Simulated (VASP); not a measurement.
Set up this calculation in VASP 6.6.1, as the native input.

```
Task                               : band structure
Functional                         : HSE06
Potentials or basis                : VASP PAW PBE potentials, release 64 (Si, O)
Cutoff                             : 450 eV
k mesh                             : 6 × 6 × 4
Occupations                        : gaussian, width 0.02 eV
Spin                               : no spin polarisation
Grid for exact exchange (PRECFOCK) : Fast
Screening parameter                : 0.2 1/A
Further INCAR settings             : ALGO = Normal; EDIFF = 1e-06; NBANDS = 34
```

Crystal: SiO2.

```
Si O
1.0
     5.02117    0.00000    0.00000
    -2.51059    4.34846    0.00000
     0.00000    0.00000    5.51020
Si O
3 6
Direct
  0.00000 0.47666 0.33333
  0.52334 0.52334 0.00000
  0.47666 0.00000 0.66667
  0.15935 0.74464 0.53826
  0.58529 0.84065 0.87159
  0.25536 0.41471 0.20493
  0.41471 0.25536 0.79507
  0.84065 0.58529 0.12841
  0.74464 0.15935 0.46174
```

The cell comes from a database or a generator and needn't be the stable form of this composition.

The input as run:

POSCAR

```
SiO2                                    
1.0
    5.0211713824      0.0000000000      0.0000000000
   -2.5105856913      4.3484620229      0.0000000000
    0.0000000000     -0.0000000000      5.5101969449
  Si              O             
     3     6
Direct
     0.9999999999995097    0.4766586721426448    0.3333333300000021
     0.5233413278568578    0.5233413278573551    0.0000000000000000
     0.4766586721436324    1.0000000000000000    0.6666666699999979
     0.1593537168116321    0.7446434715190612    0.5382594672040728
     0.5852897547095679    0.8406462831904641    0.8715927972040749
     0.2553565284787929    0.4147102452904819    0.2049261372040777
     0.4147102452925780    0.2553565284809387    0.7950738627959222
     0.8406462831883253    0.5852897547095182    0.1284072027959252
     0.7446434715191109    0.1593537168095360    0.4617405327959274
```

INCAR.step1

```
  PREC = Accurate
  ENCUT = 450
  EDIFF = 1E-5
  ISMEAR = 0
  SIGMA = 0.02
  LREAL = False
  LASPH = True
  NELM = 120
  ALGO = Normal
  ISIF = 2
  LWAVE = True
  LCHARG = False
  NBANDS = 34
  KPAR = 4
  GGA = PE
```

INCAR.step2

```
  PREC = Accurate
  ENCUT = 450
  EDIFF = 1E-6
  ISMEAR = 0
  SIGMA = 0.02
  LREAL = False
  LASPH = True
  NELM = 120
  ALGO = Normal
  ISIF = 2
  LWAVE = False
  LCHARG = False
  GGA = PE
  LHFCALC = True
  HFSCREEN = 0.2
  PRECFOCK = Fast
  NBANDS = 34
  KPAR = 4
  ISTART = 1
```

KPOINTS

```
Automatic mesh
0
Gamma
  6 6 4
```

KPOINTS_OPT

```
path GMKGALHA,LM,KH
8
line-mode
reciprocal
 0.0000000000  0.0000000000  0.0000000000  G
 0.5000000000  0.0000000000  0.0000000000  M

 0.5000000000  0.0000000000  0.0000000000  M
 0.3333333333  0.3333333333  0.0000000000  K

 0.3333333333  0.3333333333  0.0000000000  K
 0.0000000000  0.0000000000  0.0000000000  G

 0.0000000000  0.0000000000  0.0000000000  G
 0.0000000000  0.0000000000  0.5000000000  A

 0.0000000000  0.0000000000  0.5000000000  A
 0.5000000000  0.0000000000  0.5000000000  L

 0.5000000000  0.0000000000  0.5000000000  L
 0.3333333333  0.3333333333  0.5000000000  H

 0.3333333333  0.3333333333  0.5000000000  H
 0.0000000000  0.0000000000  0.5000000000  A

 0.5000000000  0.0000000000  0.5000000000  L
 0.5000000000  0.0000000000  0.0000000000  M

 0.3333333333  0.3333333333  0.0000000000  K
 0.3333333333  0.3333333333  0.5000000000  H
```

Potentials or basis: VASP PAW PBE potentials, release 64 (Si, O).

Launch:

```console
$ cat potpaw_PBE.64/Si/POTCAR potpaw_PBE.64/O/POTCAR > POTCAR
$ cp INCAR.step1 INCAR
$ mpirun -np 4 vasp_std > vasp.out
$ cp INCAR.step2 INCAR
$ mpirun -np 4 vasp_std > vasp.out
```

Results of the run:

```yaml
Largest_force: 0.330 eV/Å
Band_gap_on_the_k_mesh: 7.54 eV, indirect (least direct gap 7.88 eV)
Band_gap_along_the_path: 7.54 eV, indirect (least direct gap 7.84 eV)
```

Caveat: the PAW data sets were made with another functional, which shifts forces and pressure a little.

Run time: 81 min on 4 MPI ranks on Intel(R) Xeon(R) Platinum 8559C (Emerald Rapids), with other jobs on the host, peak memory 0.51 GiB a rank.
